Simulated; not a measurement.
# Mn (P6_3/mmc): notebook

One crystal, Mn, is run at these levels: PBEsol; tasks: single point.

Program: an electronic-structure code. These are calculated values, not measurements. Logs are shortened: lines on timing, memory, paths and dates and some standing lists are left out, and cuts for length are marked.

## 1. Starting point

It takes space group P6_3/mmc (No. 194, hexagonal). Conventional cell: a = 2.484 Å, b = 2.484 Å, c = 4.026 Å, α = 90.00°, β = 90.00°, γ = 120.00°. Around Mn (site symmetry -6m2) lie 12 Mn at 2.47 to 2.48 Å.

This isn't the form of Mn at room conditions, which is a 58-atom cubic cell.

## 2. Single point, PBEsol, collinear spin, ferromagnetic start

input.yaml reads:

```yaml
crystal:
  lattice:
    - [2.4836457705, 0.0, 0.0]
    - [-1.2418228853, 2.1509003313, 0.0]
    - [0.0, 0.0, 4.026195]
  atoms:
    - { symbol: Mn, position: [0.3333333333, 0.6666666667, 0.25], spin: 2.0 }
    - { symbol: Mn, position: [0.6666666667, 0.3333333333, 0.75], spin: 2.0 }
hamiltonian:
  xc: pbesol
  pseudopotentials: { kind: paw }
magnetization:
  spin_polarized: true
  initial_magnetization: 4.0
  spin_locking: { lock_magnetization: hard }
kpoints:
  mp_grid: { grid: [10, 10, 6] }
scf:
  occupations: { method: fermi_dirac, width: 0.05 }
  lower_state_search: "off"
output:
  forces: true
  stress: true
  eigenvalues: true
```

Potentials or basis: built-in PAW.

Run with:

```
$ dft run input.yaml --threads 2 --pin off --max-ram 5632MiB --backend cpu --events-out ev --progress --plain --runs-dir out
```

Output:

```text
Warning: output.stress: scf.convergence.dr2_threshold = 1e-7 eV (the SCF's general default) is looser than the 2e-10 eV advised for a printed stress (1e-10 eV for each atom of the cell: 2). What an SCF threshold leaves in a stress goes as its square root, and in the free energy as the threshold itself, and one threshold admits the most on a small cell: of the crystals measured, under no hybrid functional and no lock of the moments, on runs that ended without the residual-converged pass, on stresses that held no estimate of that error, the worst erred by over 100 MPa in a component at 1e-7 eV an atom and by under 5 at 1e-10. Set scf.convergence.dr2_threshold to 2e-10 eV or tighter. The threshold is an SCF's pass mark: one that does not reach it within its budget of iterations ends unconverged, or closes short of it on a stop that the run arms, and scf.convergence.dr2_threshold's page says what that costs each kind of run
Warning: RAYON_NUM_THREADS=2 ignored (pool sized by the plan → 2); use --threads N
Engine: dft, aarch64-unknown-linux-gnu
Pseudopotentials: kind: paw
Pseudopotential: Mn, paw, valence charge 15, recommended cutoff 420 eV (normal), Mn.paw
Functional definition: PBEsol
  exchange = pbesol_x
  correlation = pbesol_c
Crystal: 2 atoms, lattice volume = 21.508 Å³
Basis set: ecut = 420 eV, 391 PW (Γ), exchange–correlation on 36×36×54 points (8 copies of the dense FFT grid, shifted against one another)
Bands: 21, of which v1, the nominal top of the filled ones, is band 15 counted from 1 (14 counted from 0)
Symmetry: 24 space group operations
Space group: P63/mmc (ITA 194), of the structure as read, at distance tolerance 2.8e-5 Å
Magnetic group: BNS 194.263 (UNI 1493), of the structure as read, at distance tolerance 2.8e-5 Å
k-points: 56 of 600
Non-local potential: Mn, projectors of the file, l = 0: 3, l = 1: 2, l = 2: 3, l = 3: 1
PAW form: soft (Blöchl's): semilocal exchange-correlation on the pseudo side does not see the compensation charge
PAW frozen core: Mn, regenerated for the run's functional, and the local potential with it (the file was generated under x = pbe(κ = 0.804, μ = 0.2195149727645171), c = pbe(β = 0.06672455060314922))
PAW one-centre angular grid: Mn, 590 points (default); XC on 64 Gauss nodes
Initial density: superposition of atomic densities (chi_scale 0.1, normalization cell)
Starting moments: Σ|m| = 4 μB on 2 of 2 sites
Initial wavefunctions: pseudopotential atomic-orbital guess
Functional: x = pbesol(κ = 0.804, μ = 0.12345679012345678), c = pbesol(β = 0.046)
SCF iter   1: F=—  HF=-7736.897018 eV  |F-HF|=—  |Δ(HF+E_count)|=         —  Δρ=5.62e-2 (↑5.62e-2 ↓5.12e-2)  dr2=1.67e0  dr2_m=3.02e-2  M=4.000 μB ∫|m|=4.000 μB  β_m=0.30  ethr=3.10e-3  ⟨swp⟩=3.4  Hψ=8415  notcnv=0
preconditioner: auto → none  [metal: Δε(μ)=0.006 eV  Ē_g=6.896 eV  σ=0.050 eV  W_gap=0.03  n_scr=2 (ndim 8)  ℏωp=30.0 eV  f_vac=0.000  D(μ)=3.75/eV (n_scr^D=66)  sad-step TF]
SCF iter   2: F=—  HF=-7736.601111 eV  |F-HF|=—  |Δ(HF+E_count)|=   2.96e-1  Δρ=2.66e-2 (↑2.13e-2 ↓2.66e-2)  dr2=3.45e-1  dr2_m=1.41e-2  M=4.000 μB ∫|m|=4.000 μB  β_m=0.42  ethr=3.10e-3  ⟨swp⟩=2.4  Hψ=4182  notcnv=0  defer=62
SCF iter   3: F=—  HF=-7736.559198 eV  |F-HF|=—  |Δ(HF+E_count)|=   4.19e-2  Δρ=7.74e-3 (↑6.30e-3 ↓7.74e-3)  dr2=7.73e-3  dr2_m=5.44e-3  M=4.000 μB ∫|m|=4.001 μB  β_m=0.66  ethr=1.15e-3  ⟨swp⟩=2.1  Hψ=3626  notcnv=0  defer=62
SCF iter   4: F=—  HF=-7736.579904 eV  |F-HF|=—  |Δ(HF+E_count)|=   2.07e-2  Δρ=3.14e-3 (↑3.14e-3 ↓1.28e-3)  dr2=1.64e-3  dr2_m=4.95e-4  M=4.000 μB ∫|m|=4.003 μB  β_m=0.83  ethr=2.58e-5  ⟨swp⟩=2.4  Hψ=5216  notcnv=0  defer=62
SCF iter   5: F=—  HF=-7736.580706 eV  |F-HF|=—  |Δ(HF+E_count)|=   8.03e-4  Δρ=8.68e-4 (↑8.68e-4 ↓7.06e-4)  dr2=1.37e-4  dr2_m=2.05e-5  M=4.000 μB ∫|m|=4.004 μB  β_m=0.72  ethr=5.48e-6  ⟨swp⟩=2.1  Hψ=3643  notcnv=0  defer=62
SCF iter   6: F=—  HF=-7736.580661 eV  |F-HF|=—  |Δ(HF+E_count)|=   4.56e-5  Δρ=2.81e-4 (↑1.53e-4 ↓2.81e-4)  dr2=7.92e-6  dr2_m=6.23e-6  M=4.000 μB ∫|m|=4.004 μB  β_m=0.86  ethr=4.57e-7  ⟨swp⟩=2.2  Hψ=3808  notcnv=0  defer=62
SCF iter   7: F=—  HF=-7736.580679 eV  |F-HF|=—  |Δ(HF+E_count)|=   1.86e-5  Δρ=1.22e-4 (↑7.47e-5 ↓1.22e-4)  dr2=3.88e-6  dr2_m=6.02e-7  M=4.000 μB ∫|m|=4.004 μB  β_m=0.93  ethr=2.64e-8  ⟨swp⟩=2.2  Hψ=3462  notcnv=0  defer=62
SCF iter   8: F=—  HF=-7736.580680 eV  |F-HF|=—  |Δ(HF+E_count)|=   4.79e-7  Δρ=4.14e-5 (↑4.14e-5 ↓3.63e-5)  dr2=8.15e-7  dr2_m=1.42e-8  M=4.000 μB ∫|m|=4.004 μB  β_m=0.86  ethr=1.29e-8  ⟨swp⟩=2.5  Hψ=3801  notcnv=0  defer=62
SCF iter   9: F=-7736.580680 eV  HF=-7736.580680 eV  |F-HF|=7.28e-9  |Δ(HF+E_count)|=   1.59e-7  Δρ=6.84e-6 (↑5.77e-6 ↓6.84e-6)  dr2=1.42e-8  dr2_m=2.68e-9  M=4.000 μB ∫|m|=4.004 μB  ethr=3.33e-10  ⟨swp⟩=5.1  Hψ=9597  notcnv=0
SCF 1 converged in 9 iterations: F = -7736.580680 eV  dr2 = 1.42e-8
SCF converged after 9 iterations
Stability checked in part: among states of this total moment the steps that led to this state did not find it unstable. No probe was made; neither looks for a lower state of another moment (fixed_total_moment; see scf.lower_state_search)
Magnetization: 4.0000 μB (17.0000 up, 13.0000 down)
Absolute magnetization: 4.0037 μB (∫|ρ↑−ρ↓|)
Spin contamination: 0.0151 ħ² per cell (⟨S²⟩ above its minimum at these occupations)
Per-site moments (μB) at R_I (Å): [(1.8893621001572631, 1.0195283593829112), (1.8893621001572622, 1.0195283593829112)]
Free energy (F): -7736.580680 eV
Harris-Foulkes:  -7736.580680 eV  (|F-HF|=7.28e-9)
Internal energy: -7736.546000 eV  (E = F + TS)
E sigma→0 (E₀):  -7736.563340 eV
Entropy (-TS):   -0.034680 eV (-17.340 meV/atom)
Fermi energy:    20.503820 (↑ 20.918617, ↓ 20.089022) eV
--- Per-component energies (eV) ---
  E_band       = -308.063352
  E_kinetic    = 617.856560
  E_local      = -3138.594007  (includes V_loc(G=0)·N_el)
  E_nonlocal   = 482.686439
  E_hartree    = 1307.528942
  E_xc         = -230.018162
  E_vxc        = -295.900908  (∫ρ·V_xc dr)
  E_paw        = -2537.048605  (= ΣΔE_a)
  E_vpaw       = -589.160583  (= ΣTr[D̂ρ^β])
  E_aug_tail   = -0.000018  (compensation charges beyond the density's cutoff)
  E_ewald      = -4239.296449
  E_core_change = 0.339301  (= ΣΔE_core)
  E_smearing   = -0.034680  (= −TS)
  E_closure    = -0.000000  (closes the sum)
  Σ components = -7736.580680   (vs F -7736.580680, Δ=0.00e0)
--- Forces (eV/Å), atoms counted from 1 ---
  atom   1  Mn    -0.00000000     0.00000000     0.00000000
  atom   2  Mn     0.00000000    -0.00000000    -0.00000000
  max |Σ_I F_I| component: 4.63e-17 eV/Å
--- Stress (GPa, compression-positive) ---
       14.127429      -0.000000      -0.000000
        0.000000      14.127429      -0.000000
       -0.000000      -0.000000      20.702268
  P = ⅓ Tr σ = 16.3190 GPa (163.190 kbar)
--- Band table (eV; the first three rows and the last of 112) ---
  k-point 0 ↑: bands = ["-59.4726", "-59.3107", "-28.6141", "-28.0188", "-28.0188", "-27.9138", "-27.9138", "-27.8313", "11.4697", "15.1540", "18.4743", "18.4743", "18.5556", "18.9367", "18.9367", "19.4509", "19.4509", "20.4136", "21.0025", "21.0025", "28.7909"]
  k-point 1 ↑: bands = ["-59.4619", "-59.3216", "-28.5631", "-28.0117", "-28.0117", "-27.9208", "-27.9208", "-27.8853", "11.7654", "15.1077", "18.3899", "18.3899", "18.4477", "18.8301", "18.8301", "19.6343", "19.6784", "19.6784", "20.9864", "20.9864", "30.0631"]
  k-point 2 ↑: bands = ["-59.4324", "-59.3515", "-28.4229", "-28.0316", "-27.9926", "-27.9926", "-27.9401", "-27.9401", "12.5990", "14.7467", "18.1932", "18.3186", "18.3186", "18.4428", "18.5978", "18.5978", "20.1367", "20.1367", "20.8715", "20.8715", "32.9013"]
  k-point 55 ↓: bands = ["-57.1989", "-57.1989", "-26.4968", "-26.4968", "-26.2862", "-26.2862", "-25.9768", "-25.9768", "17.7544", "17.7544", "18.5781", "18.5781", "19.2892", "19.2892", "21.2992", "21.2992", "23.0711", "23.0711", "27.6825", "27.6825", "31.0821"]
```

Wall time 2.1 s (2 threads of Arm Neoverse V1, shared host); peak memory 0.29 GiB.

What came out:

| Item | Value |
| --- | --- |
| Free energy | -7736.5807 eV |
| Pressure | 16.3 GPa |
| Net moment | 4.00 μB per cell |
| Absolute moment | 4.00 μB per cell |
| Site moments | Mn +1.89 μB |

Stress tensor (GPa, compression positive):
```
14.13  0.00  0.00
 0.00 14.13  0.00
 0.00  0.00 20.70
```

Caveat: the total moment is fixed, so each spin has its own Fermi level; the PAW data sets come from PBE, with cores solved anew for the run's functional, which leaves a small shift of forces and pressure; the thresholds are loose for stress.

## 3. Single point, PBEsol, collinear spin, ferromagnetic start

Edit input.yaml of step 2 so:

```diff
@@ -6,4 +6,4 @@
   atoms:
-    - { symbol: Mn, position: [0.3333333333, 0.6666666667, 0.25], spin: 2.0 }
-    - { symbol: Mn, position: [0.6666666667, 0.3333333333, 0.75], spin: 2.0 }
+    - { symbol: Mn, position: [0.3333333333, 0.6666666667, 0.25], spin: 3.0 }
+    - { symbol: Mn, position: [0.6666666667, 0.3333333333, 0.75], spin: 3.0 }
 hamiltonian:
@@ -13,3 +13,3 @@
   spin_polarized: true
-  initial_magnetization: 4.0
+  initial_magnetization: 6.0
   spin_locking: { lock_magnetization: hard }
```

Potentials or basis: built-in PAW.

Run with:

```
$ dft run input.yaml --threads 2 --pin off --max-ram 5632MiB --backend cpu --events-out ev --progress --plain --runs-dir out
```

Output:

```text
Warning: output.stress: scf.convergence.dr2_threshold = 1e-7 eV (the SCF's general default) is looser than the 2e-10 eV advised for a printed stress (1e-10 eV for each atom of the cell: 2). What an SCF threshold leaves in a stress goes as its square root, and in the free energy as the threshold itself, and one threshold admits the most on a small cell: of the crystals measured, under no hybrid functional and no lock of the moments, on runs that ended without the residual-converged pass, on stresses that held no estimate of that error, the worst erred by over 100 MPa in a component at 1e-7 eV an atom and by under 5 at 1e-10. Set scf.convergence.dr2_threshold to 2e-10 eV or tighter. The threshold is an SCF's pass mark: one that does not reach it within its budget of iterations ends unconverged, or closes short of it on a stop that the run arms, and scf.convergence.dr2_threshold's page says what that costs each kind of run
Warning: RAYON_NUM_THREADS=2 ignored (pool sized by the plan → 2); use --threads N
Engine: dft, aarch64-unknown-linux-gnu
Pseudopotentials: kind: paw
Pseudopotential: Mn, paw, valence charge 15, recommended cutoff 420 eV (normal), Mn.paw
Functional definition: PBEsol
  exchange = pbesol_x
  correlation = pbesol_c
Crystal: 2 atoms, lattice volume = 21.508 Å³
Basis set: ecut = 420 eV, 391 PW (Γ), exchange–correlation on 36×36×54 points (8 copies of the dense FFT grid, shifted against one another)
Bands: 22, of which v1, the nominal top of the filled ones, is band 15 counted from 1 (14 counted from 0)
Symmetry: 24 space group operations
Space group: P63/mmc (ITA 194), of the structure as read, at distance tolerance 2.8e-5 Å
Magnetic group: BNS 194.263 (UNI 1493), of the structure as read, at distance tolerance 2.8e-5 Å
k-points: 56 of 600
Non-local potential: Mn, projectors of the file, l = 0: 3, l = 1: 2, l = 2: 3, l = 3: 1
[... 35 lines left out ...]
  E_band       = -297.531493
  E_kinetic    = 618.447733
  E_local      = -3154.186333  (includes V_loc(G=0)·N_el)
  E_nonlocal   = 491.626357
  E_hartree    = 1319.365191
  E_xc         = -229.607577
  E_vxc        = -295.362761  (∫ρ·V_xc dr)
  E_paw        = -2542.313725  (= ΣΔE_a)
  E_vpaw       = -596.785514  (= ΣTr[D̂ρ^β])
  E_aug_tail   = -0.000018  (compensation charges beyond the density's cutoff)
  E_ewald      = -4239.296449
  E_core_change = 0.339301  (= ΣΔE_core)
  E_smearing   = -0.030057  (= −TS)
  E_closure    = -0.000000  (closes the sum)
  Σ components = -7735.655577   (vs F -7735.655577, Δ=0.00e0)
--- Forces (eV/Å), atoms counted from 1 ---
  atom   1  Mn    -0.00000000     0.00000000     0.00000000
  atom   2  Mn     0.00000000    -0.00000000    -0.00000000
  max |Σ_I F_I| component: 1.85e-17 eV/Å
--- Stress (GPa, compression-positive) ---
       46.849435      -0.000000      -0.000000
       -0.000000      46.849435      -0.000000
       -0.000000      -0.000000      51.350862
  P = ⅓ Tr σ = 48.3499 GPa (483.499 kbar)
--- Band table (eV; the first three rows and the last of 112) ---
  k-point 0 ↑: bands = ["-59.4559", "-59.2915", "-28.7079", "-27.9743", "-27.9743", "-27.9169", "-27.8676", "-27.8676", "11.3150", "15.0113", "18.4263", "18.4593", "18.4593", "18.9302", "18.9302", "19.3693", "19.3693", "20.2516", "20.9396", "20.9396", "28.6941", "40.3694"]
  k-point 1 ↑: bands = ["-59.4449", "-59.3026", "-28.6564", "-27.9714", "-27.9672", "-27.9672", "-27.8748", "-27.8748", "11.6113", "14.9649", "18.3171", "18.3661", "18.3661", "18.8185", "18.8185", "19.4775", "19.6077", "19.6077", "20.9271", "20.9271", "29.9622", "40.0869"]
  k-point 2 ↑: bands = ["-59.4151", "-59.3329", "-28.5146", "-28.1193", "-27.9477", "-27.9477", "-27.8944", "-27.8944", "12.4466", "14.6017", "18.0587", "18.2889", "18.2889", "18.2940", "18.5767", "18.5767", "20.0775", "20.0775", "20.8175", "20.8175", "32.7968", "38.9681"]
  k-point 55 ↓: bands = ["-56.1753", "-56.1753", "-25.5289", "-25.5289", "-25.3180", "-25.3180", "-24.9759", "-24.9759", "18.3034", "18.3034", "19.2027", "19.2027", "19.8508", "19.8508", "22.1242", "22.1242", "23.9944", "23.9944", "28.2955", "28.2955", "31.6653", "31.6653"]
```

Run time: 2.5 s. Hardware: 2 threads of Arm Neoverse V1, shared host; peak memory 0.29 GiB.

Results:

* Free energy: -7735.6556 eV
* Pressure: 48.3 GPa
* Net moment: 6.00 μB per cell
* Absolute moment: 6.00 μB per cell
* Site moments: Mn +2.82 μB

Stress tensor (GPa, compression positive):
```
46.85  0.00  0.00
 0.00 46.85  0.00
 0.00  0.00 51.35
```

Caveat: the pressure on the cell as given is tens of GPa; the total moment is fixed, so each spin has its own Fermi level; the PAW data sets come from PBE, with cores solved anew for the run's functional, which leaves a small shift of forces and pressure; the thresholds are loose for stress.
